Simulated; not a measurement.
# Field gradients of TaBiO₄ from run to run

Cell of run 1: a structure deposited in the COD, atoms as given.

Space group Pnna (No. 52); a = 5.6384, b = 11.7730, c = 4.9608 Å.

| site | Wyckoff | site symmetry | x | y | z |
| --- | --- | --- | --- | --- | --- |
| Ta | 4d | 2.. | 0.3629 | 0.2500 | 0.2500 |
| Bi | 4c | ..2 | 0.2500 | 0.0000 | 0.7208 |
| O9 | 8e | 1 | 0.5810 | 0.9070 | 0.5940 |
| O17 | 8e | 1 | 0.1360 | 0.3030 | 0.5370 |

One atom of each set is listed.

Relaxed positions (PBE, cell held):

Ta (0.3622, 0.2500, 0.2500)
Bi (0.2500, 0.0000, 0.7294)
O9 (0.5845, 0.9017, 0.5847)
O17 (0.1402, 0.3073, 0.5058)

All runs are DFT with the program (plane waves and PAW, scalar-relativistic unless spin–orbit coupling is named, Γ-centred meshes, Fermi–Dirac smearing where given) in this cell.

Run 1: PBE, atoms as given; 420 eV, 4×2×5 k-points, smearing 0.02 eV.
Run 2: PBE, atoms relaxed; 420 eV, 4×2×5 k-points, smearing 0.02 eV.
Run 3: r2SCAN, at the relaxed atoms; 500 eV, 4×2×5 k-points, smearing 0.02 eV.

```csv
run,Ta V_zz (η),Bi V_zz (η),O9 V_zz (η),O17 V_zz (η)
1,14.17 (0.03),-43.2 (0.24),-4.82 (0.96),-2.15 (0.55)
```

The results of the other runs, out of order. V_zz in 10²¹ V/m².

```csv
result,Ta V_zz (η),Bi V_zz (η),O9 V_zz (η),O17 V_zz (η)
A,-7.48 (0.26),-43.2 (0.20),5.46 (0.96),1.32 (0.99)
B,-7.51 (0.27),-39.7 (0.17),5.41 (0.95),1.27 (1.00)
```

Question: Which result belongs to which run?

Answer: A is run 3, B is run 2. Taken one at a time, the positions of the atoms (as given or relaxed) move the tensors on these sites by up to 11.88 (largest principal value of the change, on Ta), the functional (r2SCAN with its higher cutoff) by 3.47 (Bi). On some sites the largest principal value moves to another axis from run to run, and the sign of V_zz can flip with it. On O9 η is near 1, so the change of sign is little more than a relabelling of axes.

Leaving out spin–orbit coupling shifts gradients on Bi by a few per cent, and by more where contributions nearly cancel. With these PAW files V_zz is typically within 2 to 3 % of all-electron values, but misses above 10 % occur on Ta. In runs 1, 3 the atoms aren't at the calculated equilibrium (largest force 2.5, 0.43 eV/Å). The cell isn't the equilibrium one in run 1 (calculated pressure 5 GPa), and the entry's cell may itself be off.

Timing: 3 timed runs behind this (inputs of 24 atoms) took 82 s to 6.3 min of wall time each, on one thread of Arm Neoverse V1. Launch command: `dft run input.yaml --threads 1 --pin off --max-ram 3072MiB --backend cpu --events-out ev --progress --plain --runs-dir out`. The hosts were shared with other jobs. The program was a development build.
